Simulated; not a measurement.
VO2F (Cm) from a database structure, relaxed with r2SCAN+rVV10, was run under altered settings. All numbers are computed, without spin polarisation but where a row says otherwise.

```
V O F
1.0
     4.85852   -1.55565   -0.35365
     4.85852    1.55565   -0.35365
    -1.59599    0.00000    3.90858
V O F
1 2 1
Direct
  0.98311 0.98311 0.95703
  0.98865 0.98865 0.58872
  0.40007 0.40007 0.97859
  0.17490 0.17490 0.25784
```

The base run's other keys:
```yaml
kpoints:
  mp_grid: { grid: [6, 6, 6] }
hamiltonian:
  xc: pbesol
scf:
  occupations: { method: fixed }
  n_extra_bands: 5
```

It takes 9 iterations with 1129 plane waves at 420 eV and 68 k points, and leaves a mean stress of +1.17 GPa. The gap over this mesh is 2.692 eV. It ran on 4 threads of Arm Neoverse N1, with other jobs on the host.

Outcomes, with energy and stress as changes against the base:

| setting | outcome | ΔF (meV/atom) | Δ mean stress (GPa) | gap on the mesh (eV) | iterations | wall time |
| --- | --- | --- | --- | --- | --- | --- |
| basis.xc_grid: 3 | converged | 0.0 | 0.00 | 2.692 | 9 | 4 s |
| scf.n_extra_bands: 24 | converged | 0.0 | 0.00 | 2.692 | 9 | 5.8 s |
| basis.ecutwfc: 200 | converged, warned | +7806 | +11.75 | 2.551 | 12 | 2.1 s |
| scf.eigensolver.kind: dense | cut off | – | – | – | 2 | 61 s |
| scf.occupations: cold 0.2 | converged | 0.0 | 0.00 | 2.692 | 9 | 3.9 s |
| scf.occupations: methfessel_paxton 0.2 | converged | 0.0 | 0.00 | 2.692 | 9 | 3.9 s |
| scf.mixing.ndim: 1 | not converged | – | – | – | 59 | 31 s |
| basis.ecutwfc: 350 | converged, warned | +77 | -0.11 | 2.689 | 9 | 3.1 s |
| hamiltonian.dispersion: d3bj | converged | -100 | -1.11 | 2.692 | 9 | 3.8 s |
| basis.ecutwfc: 750 | converged | -5.6 | -0.03 | 2.691 | 9 | 7.3 s |
| scf.occupations: cold 0.05 | converged | 0.0 | 0.00 | 2.692 | 9 | 3.9 s |
| scf.convergence.dr2_threshold: 1.0 | converged, warned | 0.0 | 0.0 | 2.690 | 6 | 3.9 s |
| scf.max_iter: 2 | not converged | – | – | – | 2 | 2.7 s |

A dash marks a value that wasn't obtained or can't be compared. «Cut off» means the job's short time limit, which needn't be the setting's fault. Stress is positive in compression. The base took 3.9 s.

- basis.ecutwfc: 200. 365 plane waves in place of 1129. The free energy moves by +7806 meV an atom, the mean stress by +11.75 GPa and the gap on the mesh by -0.141 eV (to 2.551). The basis is too small: these are errors of the cutoff. Warned: cutoff below recommended.
- scf.eigensolver.kind: dense. It was cut off at its time limit, after 2 iterations (the base needs 9). Error: SIGTERM received: cancelled by the caller after 2 completed SCF iterations
- scf.mixing.ndim: 1. No converged result was reached. It stopped after 59 iterations; the base needs 9. Nothing that it printed is a property of the solid. Error: did not converge after 59 iterations: dr2 = 3.34e1 (threshold 1.00e-7), under the density mixer `msr1`, which `scf.mixing.algorithm: auto` chose by the deck's other keys (type `scf.mixing.algorithm: msr1` to keep it) […]
- basis.ecutwfc: 350. 855 plane waves in place of 1129. The free energy moves by +77 meV an atom, the mean stress by -0.11 GPa and the gap on the mesh by -0.003 eV (to 2.689). The basis is too small: these are errors of the cutoff. Warned: cutoff below recommended.
- hamiltonian.dispersion: d3bj. The free energy moves by -100 meV an atom, the mean stress by -1.11 GPa and the gap on the mesh by 0.000 eV (to 2.692). A pairwise correction adds to energy, forces and stress after the SCF and leaves the bands alone.
- basis.ecutwfc: 750. 2675 plane waves in place of 1129. The free energy moves by -5.6 meV an atom, the mean stress by -0.03 GPa and the gap on the mesh by 0.000 eV (to 2.691). The base cutoff was converged to that degree.
- scf.convergence.dr2_threshold: 1.0. It converges in 6 iterations against the base's 9. Even so loose a threshold leaves the results unchanged here, which can't be counted on. Warned: force scf threshold loose, published levels not confirmed, stress scf threshold loose.
- scf.max_iter: 2. The calculation stopped without meeting its thresholds. It stopped after 2 iterations; the base needs 9. Nothing that it printed is a property of the solid. Error: did not converge after 2 iterations: dr2 = 6.59e-1 (threshold 1.00e-7), under the density mixer `msr1`, which `scf.mixing.algorithm: auto` chose by the deck's other keys (type `scf.mixing.algorithm: msr1` to keep it) […]

Within 1 meV an atom, 0.1 GPa and 0.005 eV of the base stay: basis.xc_grid: 3; scf.n_extra_bands: 24; scf.occupations: cold 0.2; scf.occupations: methfessel_paxton 0.2; scf.occupations: cold 0.05; scf.convergence.dr2_threshold: 1.0.
